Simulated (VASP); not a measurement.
# PtSe2 in VASP: relaxation of cell and atoms with PBE+D3(BJ)

Aim: the relaxation of cell and atoms of PtSe2 with PBE+D3(BJ).

All numbers are computed with VASP 6.6.1; they aren't measurements. Logs are shortened: lines on timing, memory, paths and dates and some standing lists are left out, and cuts for length are marked.

**1. The structure**

The cell holds a slab with vacuum, 12 atoms: a = 3.750 Å, b = 3.750 Å, c = 35.717 Å, α = 90.00°, β = 90.00°, γ = 120.00°.

**2. Relaxation of cell and atoms, PBE+D3(BJ)**

INCAR reads:

```
  PREC = Accurate
  ENCUT = 600
  EDIFF = 1E-7
  ISMEAR = 0
  SIGMA = 0.03
  LREAL = F
  LASPH = T
  NELM = 80
  ALGO = Normal
  ISIF = 3
  LWAVE = F
  LCHARG = F
  GGA = PE
  IVDW = 12
  IBRION = 2
  NSW = 90
  EDIFFG = -0.005
  LATTICE_CONSTRAINTS = .TRUE. .TRUE. .FALSE.
  KPAR = 4
```

KPOINTS reads:

```
regular mesh
0
Gamma
  9 9 1
```

POSCAR reads:

```
PtSe2                                   
1.0
    3.7496855849      0.0000000000      0.0000000000
   -1.8748427925      3.2473229690      0.0000000000
    0.0000000000      0.0000000000     35.7170000000
  Se              Pt            
     8     4
Direct
     0.6666666699999979    0.3333333300000021    0.2575440991351267
     0.3333333300000021    0.6666666699999979    0.3302187532180956
     0.6666666699999979    0.3333333300000021    0.3953450855495583
     0.3333333300000021    0.6666666699999979    0.4678383182203616
     0.6666666699999979    0.3333333300000021    0.5321616817796383
     0.3333333300000021    0.6666666699999979    0.6046549144504415
     0.6666666699999979    0.3333333300000021    0.6697812467819048
     0.3333333300000021    0.6666666699999979    0.7424559008648730
     0.0000000000000000    0.0000000000000000    0.2943484926984923
     0.0000000000000000    0.0000000000000000    0.4316112116262178
     0.0000000000000000    0.0000000000000000    0.5683887883737822
     0.0000000000000000    0.0000000000000000    0.7056515073015077
```

Potentials or basis: VASP PAW PBE potentials, release 64 (Se, Pt).

Command:

```console
> cat potpaw_PBE.64/Se/POTCAR potpaw_PBE.64/Pt/POTCAR > POTCAR
> mpirun -np 4 vasp_std > vasp.out
```

OUTCAR:

```text
PREC = Accurate
   ENCUT = 600
   EDIFF = 1E-7
   ISMEAR = 0
   LREAL = F
   LASPH = T
   NELM = 80
   ISIF = 3
   GGA = PE
   IVDW = 12
   IBRION = 2
   NSW = 90
   EDIFFG = -0.005
 IVDW          = 12

 ion  position               nearest neighbor table
   1  0.667  0.333  0.258-   9 2.53   9 2.53   9 2.53
   2  0.333  0.667  0.330-   9 2.52   9 2.52   9 2.52
   3  0.667  0.333  0.395-  10 2.52  10 2.52  10 2.52
   4  0.333  0.667  0.468-  10 2.52  10 2.52  10 2.52
   5  0.667  0.333  0.532-  11 2.52  11 2.52  11 2.52
   6  0.333  0.667  0.605-  11 2.52  11 2.52  11 2.52
   7  0.667  0.333  0.670-  12 2.52  12 2.52  12 2.52
   8  0.333  0.667  0.742-  12 2.53  12 2.53  12 2.53
   9  0.000  0.000  0.294-   2 2.52   2 2.52   2 2.52   1 2.53   1 2.53   1 2.53
  10  0.000  0.000  0.432-   4 2.52   4 2.52   4 2.52   3 2.52   3 2.52   3 2.52
  11  0.000  0.000  0.568-   5 2.52   5 2.52   5 2.52   6 2.52   6 2.52   6 2.52
  12  0.000  0.000  0.706-   7 2.52   7 2.52   7 2.52   8 2.53   8 2.53   8 2.53

  LATTYP: Found a hexagonal cell.
 ALAT       =     3.7496855849
 C/A-ratio  =     9.5253319755

  Lattice vectors:

 A1 = (   3.7496855849,   0.0000000000,   0.0000000000)
 A2 = (  -1.8748427925,   3.2473229690,   0.0000000000)
 A3 = (   0.0000000000,   0.0000000000,  35.7170000000)

Analysis of symmetry for initial positions (statically):
=====================================================================
 Subroutine PRICEL returns:
 Original cell was already a primitive cell.

 Routine SETGRP: Setting up the symmetry group for a
 hexagonal supercell.

 Subroutine GETGRP returns: Found 12 space group operations
 (whereof 12 operations were pure point group operations)
 out of a pool of 24 trial point group operations.

The static configuration has the point symmetry D_3d.

Analysis of symmetry for dynamics (positions and initial velocities):
=====================================================================
 Subroutine PRICEL returns:
 Original cell was already a primitive cell.

 Routine SETGRP: Setting up the symmetry group for a
 hexagonal supercell.

 Subroutine GETGRP returns: Found 12 space group operations
 (whereof 12 operations were pure point group operations)
 out of a pool of 24 trial point group operations.

The dynamic configuration has the point symmetry D_3d.

 Subroutine INISYM returns: Found 12 space group operations
 (whereof 12 operations are pure point group operations),
 and found     1 'primitive' translations

----------------------------------------------------------------------------------------

                                     Primitive cell

  volume of cell :     434.9059

  direct lattice vectors                    reciprocal lattice vectors
     3.749685585  0.000000000  0.000000000     0.266689027  0.153972982  0.000000000
    -1.874842792  3.247322969  0.000000000     0.000000000  0.307945963  0.000000000
     0.000000000  0.000000000 35.717000000     0.000000000  0.000000000  0.027997872

  length of vectors
     3.749685585  3.749685582 35.717000000     0.307945963  0.307945963  0.027997872

  position of ions in fractional coordinates (direct lattice)
     0.666666670  0.333333330  0.257544099
     0.333333330  0.666666670  0.330218753
     0.666666670  0.333333330  0.395345086
     0.333333330  0.666666670  0.467838318
     0.666666670  0.333333330  0.532161682
     0.333333330  0.666666670  0.604654914
     0.666666670  0.333333330  0.669781247
     0.333333330  0.666666670  0.742455901
     0.000000000  0.000000000  0.294348493
     0.000000000  0.000000000  0.431611212
     0.000000000  0.000000000  0.568388788
     0.000000000  0.000000000  0.705651507

  ion indices of the primitive-cell ions
   primitive index   ion index
                 1           1
                 2           2
                 3           3
                 4           4
                 5           5
                 6           6
                 7           7
                 8           8
                 9           9
                10          10
                11          11
                12          12

----------------------------------------------------------------------------------------

 KPOINTS: regular mesh

Automatic generation of k-mesh.
 Grid dimensions read from file:
 generate k-points for:    9    9    1

 Generating k-lattice:

  Cartesian coordinates                     Fractional coordinates (reciprocal lattice)
     0.029632114  0.017108109  0.000000000     0.111111111  0.000000000  0.000000000
     0.000000000  0.034216218  0.000000000     0.000000000  0.111111111  0.000000000
     0.000000000  0.000000000  0.027997872     0.000000000  0.000000000  1.000000000

  Length of vectors
     0.034216218  0.034216218  0.027997872

  Shift w.r.t. Gamma in fractional coordinates (k-lattice)
     0.000000000  0.000000000  0.000000000

 Subroutine IBZKPT returns following result:
 ===========================================

 Found     12 irreducible k-points:

 Following reciprocal coordinates:
            Coordinates               Weight
  0.000000  0.000000  0.000000      1.000000
  0.111111 -0.000000  0.000000      6.000000
  0.222222 -0.000000  0.000000      6.000000
  0.333333 -0.000000  0.000000      6.000000
  0.444444 -0.000000  0.000000      6.000000
  0.111111  0.111111  0.000000      6.000000
  0.222222  0.111111  0.000000     12.000000
  0.333333  0.111111  0.000000     12.000000
  0.444444  0.111111  0.000000      6.000000
  0.222222  0.222222  0.000000      6.000000
  0.333333  0.222222  0.000000     12.000000
  0.333333  0.333333  0.000000      2.000000
   k-points           NKPTS =     12   k-points in BZ     NKDIM =     12   number of bands    NBANDS=     52
   number of dos      NEDOS =    301   number of ions     NIONS =     12
   total plane-waves  NPLWV = 259200
   dimension x,y,z NGX =    30 NGY =   30 NGZ =  288
   dimension x,y,z NGXF=    60 NGYF=   60 NGZF=  576
   ions per type =               8   4
   NGX,Y,Z   is equivalent  to a cutoff of  13.30, 13.30, 13.41 a.u.
   NGXF,Y,Z  is equivalent  to a cutoff of  26.60, 26.60, 26.81 a.u.
 SYSTEM =  unknown system
   PREC   = accura    normal or accurate (medium, high low for compatibility)
   ISTART =      0    job   : 0-new  1-cont  2-samecut
   ICHARG =      2    charge: 1-file 2-atom 10-const
   ISPIN  =      1    spin polarized calculation?
   LNONCOLLINEAR =      F non collinear calculations
   LSORBIT =      F    spin-orbit coupling
   LASPH  =      T    aspherical Exc in radial PAW
   ENCUT  =  600.0 eV  44.10 Ry    6.64 a.u.   7.49  7.49 71.34*2*pi/ulx,y,z
   NELM   =     80;   NELMIN=  2; NELMDL= -5     # of ELM steps
   EDIFF  = 0.1E-06   stopping-criterion for ELM
   LREAL  =      F    real-space projection
   EDIFFG = -.5E-02   stopping-criterion for IOM
   NSW    =     90    number of steps for IOM
   IBRION =      2    ionic relax: 0-MD 1-quasi-New 2-CG
   NFREE  =      1    steps in history (QN), initial steepest desc. (CG)
   ISIF   =      3    stress and relaxation
   ISYM   =      2    0-nonsym 1-usesym 2-fastsym
   POTIM  = 0.5000    time-step for ionic-motion
   TEBEG  =    0.0;   TEEND  =   0.0 temperature during run
   PSTRESS=    0.0 pullay stress
   NELECT =      88.0000    total number of electrons
   NUPDOWN=      -1.0000    fix difference up-down
   EMIN   =  10.00;   EMAX   =-10.00  energy-range for DOS
   EFERMI =   0.00;   METHOD = LEGACY
   ISMEAR =     0;   SIGMA  =   0.03  broadening in eV -4-tet -1-fermi 0-gaus
   EFERMI_NEDOS =   21; number of points for ismear=-14 and -15
   IALGO  =     38    algorithm
   IMIX   =      4    mixing-type and parameters
     AMIX     =   0.40;   BMIX     =  1.00
     AMIX_MAG =   1.60;   BMIX_MAG =  1.00
  volume/ion in A,a.u.               =      36.24       244.57
  Fermi-wavevector in a.u.,A,eV,Ry     =   0.961105  1.816224 12.567999  0.923722
  Thomas-Fermi vector in A             =   2.090447
   LORBIT       =      0    0 simple, 1 ext, 2 COOP (PROOUT), +10 PAW based schemes
   GGA     = PE    functional components
   LHFCALC =     F    Hartree Fock is set to
   AEXX    =    0.0000 exact exchange contribution
   IVDW    =    12    specifies the selected vdW correction
   LEPSILON=     F    determine dielectric tensor
   LRPA    =     F    only Hartree local field effects (RPA)
 conjugate gradient relaxation of ions
 non-spin polarized calculation
 Gauss-broadening in eV      SIGMA  =   0.03
  energy-cutoff  :      600.00
  volume of cell :      434.91
 maximum number of plane-waves:     14625
 NGX is ok and might be reduce to    30
   NGX = 15   NGY = 15   NGZ =143

--------------------------------------- Ionic step        1  -------------------------------------------

 number of electron      88.0000007 magnetization

 Free energy of the ion-electron system (eV)
  ---------------------------------------------------
  ext. energy  EPLUGINS =         0.00000000
  ---------------------------------------------------
  free energy    TOTEN  =       -56.88803571 eV

  energy without entropy =      -56.88605391  energy(sigma->0) =      -56.88704481

------------------------ aborting loop because EDIFF is reached ----------------------------------------

 Edisp (eV)   -5.22503

 E8    (eV) :    -2.2835

  FORCE on cell =-STRESS in cart. coord.  units (eV):
  Direction    XX          YY          ZZ          XY          YZ          ZX
  --------------------------------------------------------------------------------------
  -------------------------------------------------------------------------------------
  Total       0.00080     0.00080    -0.32658    -0.00000     0.00000     0.00000
  in kB       0.00295     0.00295    -1.20309    -0.00000     0.00000     0.00000
  external pressure =       -0.40 kB  Pullay stress =        0.00 kB
[... 127 lines left out ...]
  FREE ENERGIE OF THE ION-ELECTRON SYSTEM (eV)
  ---------------------------------------------------
  free  energy   TOTEN  =       -62.1131152490 eV

  energy  without entropy=      -62.1111101891  energy(sigma->0) =      -62.11211272

[... ionic steps 4 to 26 ...]

--------------------------------------- Ionic step       27  -------------------------------------------

 number of electron      88.0000009 magnetization

------------------------ aborting loop because EDIFF is reached ----------------------------------------

 Edisp (eV)   -5.23183

 E8    (eV) :    -2.2866
[... 89 lines left out ...]
  energy  without entropy=      -62.1115753105  energy(sigma->0) =      -62.11264481

--------------------------------------- Ionic step       29  -------------------------------------------

 number of electron      88.0000009 magnetization

 Free energy of the ion-electron system (eV)
  ---------------------------------------------------
  ext. energy  EPLUGINS =         0.00000000
  ---------------------------------------------------
  free energy    TOTEN  =       -56.88184622 eV

  energy without entropy =      -56.87970450  energy(sigma->0) =      -56.88077536

 E-fermi :   1.5972     XC(G=0):  -6.2990

 val. band max:        1.5772426354   @ k =   0.1111  -0.0000   0.0000
 cond. band min:       1.6023903424   @ k =   0.3333   0.3333   0.0000
 fundamental gap:      0.0251477070
 Fermi energy:         1.5972015249

 k-point     1 :       0.0000    0.0000    0.0000
  band No.  band energies     occupation
      1     -14.1124      2.00000
      2     -13.8706      2.00000
      3     -13.5766      2.00000
      4     -13.3224      2.00000
      5     -12.4248      2.00000
      6     -11.9371      2.00000
[... 692 lines left out ...]
  FREE ENERGIE OF THE ION-ELECTRON SYSTEM (eV)
  ---------------------------------------------------
  free  energy   TOTEN  =       -62.1137224942 eV

  energy  without entropy=      -62.1115807738  energy(sigma->0) =      -62.11265163

 reached required accuracy - stopping structural energy minimisation
```

It took 18 min on 4 MPI ranks of Intel Xeon 6975P-C (Granite Rapids), shared host; peak memory 0.82 GiB.

What came out:

```
Free energy                            : -62.1137 eV
Relaxed volume                         : 36.26 Å³/atom
Relaxed cell                           : a = 3.751 Å, b = 3.751 Å, c = 35.717 Å, α = 90.00°, β = 90.00°, γ = 120.00°
Space group after relaxing (to 0.05 Å) : P-3m1 (No. 164)
Energy gained by relaxing              : 0.1 meV/atom
Ionic steps                            : 29
Largest force after relaxing           : 0.005 eV/Å
Band gap on the k mesh                 : none (metal or under the smearing width)
Dispersion energy per atom             : -0.436 eV
```

Forces in eV/Å, atoms in the order of the input:
```
Se   0.000  0.000  0.003
Se   0.000  0.000  0.003
Se   0.000  0.000 -0.001
Se   0.000  0.000  0.005
Se   0.000  0.000 -0.005
Se   0.000  0.000  0.001
Se   0.000  0.000 -0.003
Se   0.000  0.000 -0.003
Pt   0.000  0.000  0.004
Pt   0.000  0.000  0.004
Pt   0.000  0.000 -0.004
Pt   0.000  0.000 -0.004
```

The path:
```tsv
step	energy change (eV)	largest force (eV/Å)	pressure (GPa)	volume (Å³)
1	0.0000	0.0097	-0.04	434.91
2	0.0000	0.0072	-0.04	434.91
3	-0.0001	0.0187	-0.03	434.92
4	-0.0001	0.0181	-0.03	434.93
5	-0.0001	0.0166	-0.04	434.97
6	-0.0001	0.0135	-0.05	435.04
7	-0.0002	0.0131	-0.06	435.18
8	-0.0002	0.0253	-0.09	435.47
9	-0.0002	0.0169	-0.07	435.27
10	-0.0002	0.0179	-0.06	435.24
11	-0.0003	0.0224	-0.04	435.17
12	-0.0003	0.0314	0.00	435.01
13	-0.0004	0.0275	-0.01	435.04
14	-0.0004	0.0184	-0.01	435.10
15	-0.0004	0.0168	-0.03	435.21
16	-0.0005	0.0113	-0.02	435.14
17	-0.0005	0.0087	-0.03	435.18
18	-0.0005	0.0084	-0.05	435.26
19	-0.0005	0.0091	-0.05	435.24
20	-0.0005	0.0109	-0.04	435.18
21	-0.0005	0.0145	-0.03	435.06
22	-0.0005	0.0160	-0.03	435.01
23	-0.0006	0.0121	-0.03	435.01
24	-0.0006	0.0102	-0.02	435.00
25	-0.0006	0.0098	-0.03	435.08
26	-0.0006	0.0107	-0.04	435.23
27	-0.0007	0.0054	-0.02	435.17
28	-0.0007	0.0054	-0.02	435.17
29	-0.0007	0.0049	-0.02	435.18
```

Final structure:
```yaml
crystal:
  lattice:
    - [3.75086, 0.00000, 0.00000]
    - [-1.87543, 3.24834, 0.00000]
    - [0.00000, 0.00000, 35.71700]
  atoms:
    - { symbol: Se, position: [0.66667, 0.33333, 0.25804] }
    - { symbol: Se, position: [0.33333, 0.66667, 0.33065] }
    - { symbol: Se, position: [0.66667, 0.33333, 0.39567] }
    - { symbol: Se, position: [0.33333, 0.66667, 0.46808] }
    - { symbol: Se, position: [0.66667, 0.33333, 0.53192] }
    - { symbol: Se, position: [0.33333, 0.66667, 0.60433] }
    - { symbol: Se, position: [0.66667, 0.33333, 0.66935] }
    - { symbol: Se, position: [0.33333, 0.66667, 0.74196] }
    - { symbol: Pt, position: [0.00000, 0.00000, 0.29480] }
    - { symbol: Pt, position: [0.00000, 0.00000, 0.43189] }
    - { symbol: Pt, position: [0.00000, 0.00000, 0.56811] }
    - { symbol: Pt, position: [0.00000, 0.00000, 0.70520] }
```
